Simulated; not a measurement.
Input and command of a plane-wave DFT calculation:

```yaml
crystal:
  lattice:
    - [-1.538900875, 1.538900875, 7.14310203]
    - [1.538900875, -1.538900875, 7.14310203]
    - [1.538900875, 1.538900875, -7.14310203]
  atoms:
    - { symbol: Al, position: [0.0, 0.0, 0.0] }
    - { symbol: Al, position: [0.80618462, 0.80618462, 0.0] }
    - { symbol: Al, position: [0.19381538, 0.19381538, 0.0] }
    - { symbol: Ru, position: [0.60586857, 0.60586857, 0.0] }
    - { symbol: Ru, position: [0.39413143, 0.39413143, 0.0] }
basis:
  ecutwfc: 420
kpoints:
  mp_grid: { grid: [16, 16, 16] }
hamiltonian:
  xc: pbe
scf:
  occupations: { method: cold, width: 0.2 }
output:
  forces: true
  stress: true
  eigenvalues: true
```

```bash
dft run input.yaml --threads 1 --pin off --max-ram 2560MiB --backend cpu --events-out ev --progress --plain --runs-dir out
```

Processor: Intel(R) Xeon(R) Processor @ 2.70GHz, 1 thread, on a host shared with other jobs.

**Question.** How long does it run, and how much memory does it take?

**Answer.** About 26 s on 1 thread of Intel(R) Xeon(R) Processor @ 2.70GHz, on a shared host, peak memory 0.69 GiB. It solves 26 bands at 349 k points (the mesh reduced by the symmetry that the task leaves, which can be less than the crystal's) with about 1331 plane waves, in 6 SCF iterations.
